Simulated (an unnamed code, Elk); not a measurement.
**Deforming BaO**

```xyz
2
Lattice="0.0000 2.7500 2.7500 2.7500 0.0000 2.7500 2.7500 2.7500 0.0000" Properties=species:S:1:pos:R:3 pbc="T T T"
Ba    0.0000    0.0000    0.0000
O     2.7500    2.7500    2.7500
```

Atoms are numbered in the order listed.

The cell is COD entry 5910030, as deposited and not checked against the literature; nothing was relaxed. It differs from other determinations.

No spin–orbit coupling, which matters for the heavy atoms here.

The calculation used DFT, PBE, all-electron APW+lo, Dirac cores, scalar-relativistic bands in Elk 11.2.3 with local patches.

The runs use a Γ-centred 8×8×8 k mesh, Fermi–Dirac smearing of 0.0272 eV, R·Kmax = 8 on the mean sphere radius, lmax = 10, no spin polarisation; local orbitals for empty d or f shells were added to the species files; the unnamed code's LAPW agrees with Elk's plain run of this crystal within 0.15 eV in the gap (where the two part, Elk's levels and gaps are left out).

x, y and z are the Cartesian axes of the cell as listed; fractional coordinates follow a strain, and an engineering shear is twice the off-diagonal strain component.

Vzz stands for the principal value of largest size of the field-gradient tensor, whatever its axis.

No spin–orbit coupling: at heavy atoms the gradients can be off by tens of per cent for that reason.

(1) With this change (equal xy, yz and zx engineering shear strains of -3 %), what becomes of the field gradients and gap?

(2) With this change (equal xy, yz and zx engineering shear strains of -1 %), what becomes of the field gradients and gap?

(3) With this change (equal xy, yz and zx engineering shear strains of +2 %), what becomes of the field gradients and gap?

(4) With this change (equal xy, yz and zx engineering shear strains of -2 %), what becomes of the field gradients and gap?

With equal xy, yz and zx engineering shear strains of +3 %: Vzz in 10²¹ V/m²: Ba1 0 → -4.29 (η = 0.00), O2 0 → 0.17 (η = 0.00); gap on the k mesh 1.99 → 1.99 eV.

Answers

(1) Vzz in 10²¹ V/m²: Ba1 0 → 4.12 (η = 0.00), O2 0 → -0.11 (η = 0.00); gap on the k mesh 1.99 → 1.99 eV.

(2) Vzz in 10²¹ V/m²: Ba1 0 → 1.42 (η = 0.00), O2 0 → -0.04 (η = 0.00); gap on the k mesh 1.99 → 1.99 eV.

(3) Vzz in 10²¹ V/m²: Ba1 0 → -2.83 (η = 0.00), O2 0 → 0.11 (η = 0.00); gap on the k mesh 1.99 → 1.99 eV.

(4) Vzz in 10²¹ V/m²: Ba1 0 → 2.78 (η = 0.00), O2 0 → -0.08 (η = 0.00); gap on the k mesh 1.99 → 1.99 eV.

Wall time of the runs with 2 atoms in the input: unnamed code, 20 s. They ran on one thread of various Arm Neoverse and Intel Xeon processors. The times give a sense of scale. The hosts were shared, and the unnamed code was a development build.
